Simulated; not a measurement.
BiO:

```
Bi O
1.0
     1.99990    1.15464    3.12233
    -1.99990    1.15464    3.12233
     0.00000   -2.30928    3.12233
Bi O
1 1
Direct
  0.00727 0.00727 0.00727
  0.26773 0.26773 0.26773
```

The cell comes from a database or a generator and needn't be the stable form of this composition.

| Property | Result |
| --- | --- |
| Program | unnamed code |
| Task | relaxation of cell and atoms |
| Functional | HSEsol |
| Potentials or basis | built-in PAW |
| Cutoff | 420 eV (not typed: the program's choice for these potentials) |
| k mesh | 4 × 4 × 4 |
| Occupations | fermi-dirac, width 0.05 eV |
| Spin | no spin polarisation |

At the start: volume 21.63 Å³/atom.

How do energy, volume and symmetry change on relaxing?

It ends after 9 steps and the volume is 20.48 Å³/atom (-5.3 %); space group R3m (No. 160, to 0.05 Å).

Step by step:
| step | energy change (eV) | largest force (eV/Å) | volume (Å³) |
| --- | --- | --- | --- |
| 1 | 0.0000 | 0.0729 | 43.26 |
| 2 | -0.0103 | 0.0065 | 38.91 |
| 3 | -0.0408 | 0.0361 | 41.13 |
| 4 | -0.0415 | 0.0182 | 41.02 |
| 5 | -0.0417 | 0.0020 | 40.99 |
| 6 | -0.0418 | 0.0002 | 41.00 |
| 7 | -0.0392 | 0.0006 | 41.00 |
| 8 | -0.0393 | 0.0001 | 40.96 |
| 9 | -0.0392 | 0.0003 | 40.96 |

Final structure:
```xyz
2
Lattice="1.9497 1.1257 3.1107 -1.9497 1.1257 3.1107 0.0000 -2.2513 3.1107" Properties=species:S:1:pos:R:3 pbc="T T T"
Bi    0.0000    0.0000    0.0986
O     0.0000    0.0000    2.4678
```

Caveat: the k mesh is coarse (spacing up to 0.48 Å⁻¹), so the values aren't converged, least of all with exact exchange; the plane-wave basis is chosen anew once the cell has moved, so the energies of steps on either side of that aren't comparable; an odd number of electrons without spin polarisation forces a metal; a magnetic or distorted state may lie lower; the PAW data sets come from PBE, with cores solved anew for the run's functional, which leaves a small shift of forces and pressure.

Run time: the HSEsol cell relaxation behind this (2 atoms in its input) took 53 s of wall time on one NVIDIA H100 GPU, with 2 threads of AMD EPYC 7R13 (Zen 3). The host was shared, so the time is rough. The program was a development build.
